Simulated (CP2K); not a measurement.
InP:

```
In P
1.0
     4.16811    0.00000    0.00000
    -2.08406    3.60969    0.00000
     0.00000    0.00000    6.83999
In P
2 2
Direct
  0.33333 0.66667 0.00020
  0.66667 0.33333 0.50020
  0.33333 0.66667 0.37480
  0.66667 0.33333 0.87480
```

Measurements of this composition are mostly on another form, of space group No. 216.

- Program: CP2K 2026.2
- Task: single point
- Functional: PBE
- Potentials or basis: POTENTIAL_UZH In GTH-PBE-q13, P GTH-PBE-q5; TZVP-MOLOPT-PBE-GTH basis
- Density cutoff: 6123 eV
- k mesh: 7 × 7 × 4
- Occupations: fermi-dirac, width 0.05 eV
- Spin: no spin polarisation

On this cell: pressure 2.3 GPa; largest force 0.004 eV/Å; band gap on the k mesh 0.62 eV, direct.

The same run follows on a disturbed copy (atoms moved at random, drawn with an rms of 0.05 Å):

```
In P
1.0
     4.16811    0.00000    0.00000
    -2.08406    3.60969    0.00000
     0.00000    0.00000    6.83999
In P
2 2
Direct
  0.32242 0.66394 0.01045
  0.66149 0.32268 0.50119
  0.34331 0.66475 0.37255
  0.67453 0.34540 0.87668
```

Question: What does the disturbed cell give?

Answer: The energy moves by +15.7 meV/atom; pressure 2.4 GPa; largest force 0.949 eV/Å; band gap on the k mesh 0.52 eV, direct.

Forces in eV/Å, atoms in the order of the input:
```
In   0.385  0.379 -0.780
In   0.326  0.249  0.121
P   -0.331 -0.215  0.628
P   -0.380 -0.414  0.029
```

Stress tensor (GPa, compression positive):
```
 2.08 -0.03  0.82
-0.03  1.51  0.65
 0.82  0.65  3.69
```

Caveats: spin-orbit coupling is left out, which moves the levels of the heavy elements; the basis of atomic orbitals isn't converged, which shifts pressures, moduli and gaps.

Of two timed runs behind this (PBE single point; inputs of 4 atoms), the shorter took 85 s of wall time and the longer 1.7 min, on one thread of Arm Neoverse V1. Launch command: `OMP_NUM_THREADS=1 cp2k.psmp -i inp_scf.inp -o inp_scf.out`. The hosts were shared with other jobs, which can slow a run.
